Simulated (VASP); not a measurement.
# ZnO: X-ray absorption at a core edge

ZnO, P6_3mc (no. 186), 32 atoms in the cell. PBE, X-ray absorption, initial state without a core hole; PAW potentials O_GW, Zn_GW (PBE set).

Element with the hole: O; Shell: 1s; Excited electron: none; Cell repeated: 2 × 2 × 2.

## Input

INCAR:
```
SYSTEM = ZnO
ALGO = Normal ; CH_AMPLIFICATION = 320.0
CH_LSPEC = .True. ; CH_NEDOS = 2000
CH_SIGMA = 0.3 ; CLL = 0
CLN = 1 ; CLNT = 1
CLZ = 1 ; EDIFF = 1E-5
ENCUT = 450 ; GGA = PE
ICORELEVEL = 1 ; ISMEAR = 0
LASPH = .True. ; LCHARG = .False.
LREAL = Auto ; LWAVE = .False.
NBANDS = 382 ; NELM = 120
PREC = Normal ; SIGMA = 0.1
```

KPOINTS:
```
k-points
0
Gamma
  3 3 2
```

POSCAR:
```
ZnO
1.0
    6.4986160000      0.0000000000      0.0000000000
   -3.2493080000      5.6279665454      0.0000000000
    0.0000000000      0.0000000000     10.4114180000
O O Zn
1 15 16
Direct
    0.1666666666      0.3333333334      0.4395050000
    0.1666666666      0.3333333334      0.9395050000
    0.1666666666      0.8333333333      0.4395050000
    0.1666666666      0.8333333333      0.9395050000
    0.6666666666      0.3333333334      0.4395050000
    0.6666666666      0.3333333334      0.9395050000
    0.6666666666      0.8333333333      0.4395050000
    0.6666666666      0.8333333333      0.9395050000
    0.3333333333      0.1666666666      0.1895050000
    0.3333333333      0.1666666666      0.6895050000
    0.3333333333      0.6666666666      0.1895050000
    0.3333333333      0.6666666666      0.6895050000
    0.8333333334      0.1666666666      0.1895050000
    0.8333333334      0.1666666666      0.6895050000
    0.8333333333      0.6666666666      0.1895050000
    0.8333333333      0.6666666666      0.6895050000
    0.3333333333      0.1666666666      0.0000000000
    0.3333333333      0.1666666666      0.5000000000
    0.3333333333      0.6666666666      0.0000000000
    0.3333333333      0.6666666666      0.5000000000
    0.8333333334      0.1666666666      0.0000000000
    0.8333333334      0.1666666666      0.5000000000
    0.8333333333      0.6666666666      0.0000000000
    0.8333333333      0.6666666666      0.5000000000
    0.1666666666      0.3333333334      0.2500000000
    0.1666666666      0.3333333334      0.7500000000
    0.1666666666      0.8333333333      0.2500000000
    0.1666666666      0.8333333333      0.7500000000
    0.6666666666      0.3333333334      0.2500000000
    0.6666666666      0.3333333334      0.7500000000
    0.6666666666      0.8333333333      0.2500000000
    0.6666666666      0.8333333333      0.7500000000
```

Commands:
```
cat potpaw_PBE.64/O_GW/POTCAR potpaw_PBE.64/O_GW/POTCAR potpaw_PBE.64/Zn_GW/POTCAR > POTCAR
mpirun -np 4 vasp_std > vasp.out
```

## Result

- Onset on the program's own scale (eV): 521.7
- Main peak above the onset (eV): 4.6

Peaks of the broadened spectrum:

| Above the onset (eV) | Height relative to the largest peak |
|---|---|
| 2.3 | 0.36 |
| 4.6 | 1.00 |
| 7.1 | 0.43 |
| 10.0 | 0.39 |
| 19.2 | 0.25 |

Spectrum, largest value 1:

| Energy from the onset (eV) | Intensity |
|---|---|
| -3 | 0.03 |
| -2 | 0.04 |
| -1 | 0.09 |
| 0 | 0.18 |
| 1 | 0.25 |
| 2 | 0.35 |
| 3 | 0.37 |
| 4 | 0.76 |
| 5 | 0.92 |
| 6 | 0.41 |
| 7 | 0.43 |
| 8 | 0.36 |
| 9 | 0.33 |
| 10 | 0.39 |
| 11 | 0.26 |
| 12 | 0.19 |
| 13 | 0.14 |
| 14 | 0.11 |
| 15 | 0.11 |
| 16 | 0.12 |
| 17 | 0.17 |
| 18 | 0.19 |
| 19 | 0.25 |
| 20 | 0.20 |

The onset is where the spectrum, broadened by 0.6 eV, first reaches half the height of its first peak; its absolute energy rests on the level of a frozen core, so only differences between like runs count.

VASP 6.6.1 took 174 s on 4 cores (Intel Xeon 6975P-C (Granite Rapids)), a shared host.
